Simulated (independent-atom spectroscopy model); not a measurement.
X-ray fluorescence of LiSn₄Ir

Material: LiSn₄Ir, density 9.227 g/cm³ (from a cell in the Crystallography Open Database). Calculated with the Sherman equation for a thick sample under monochromatic light: primary fluorescence only, ideal detector. Only a fixed set of main lines is modelled (Kα, Kβ; from Sc Lℓ, Lη, Lα, Lβ1-4,6,15, Lγ1-3; from Gd Mα and Mβ, which are rough), and Siegbahn partners within 80 eV are merged at their weighted mean. Lines under 1 keV or 0.3 % are left out.

Conditions: 30 keV photons, incidence 45°, take-off 45° from the surface.

```tsv
energy (keV)	assignment	relative intensity	depth (μm)
3.443	Sn Lα1,2	0.64	0.99
3.663	Sn Lβ1	0.38	1.1
9.167	Ir Lα1,2	1.8	3.9
10.708	Ir Lβ1	1.5	5.3
10.868	Ir Lβ3	0.35	5.5
10.919	Ir Lβ2,15	0.48	5.5
12.513	Ir Lγ1	0.31	5.8
25.044	Sn Kα2	53.0	14
25.271	Sn Kα1	100.0	14
28.471	Sn Kβ1,3	31.0	15
29.111	Sn Kβ2	5.9	15
```

The depth is the 1/e sampling depth of each line in this geometry.

No peak is listed for Li: its lines are not excited, lie outside the range or fall under the cut.
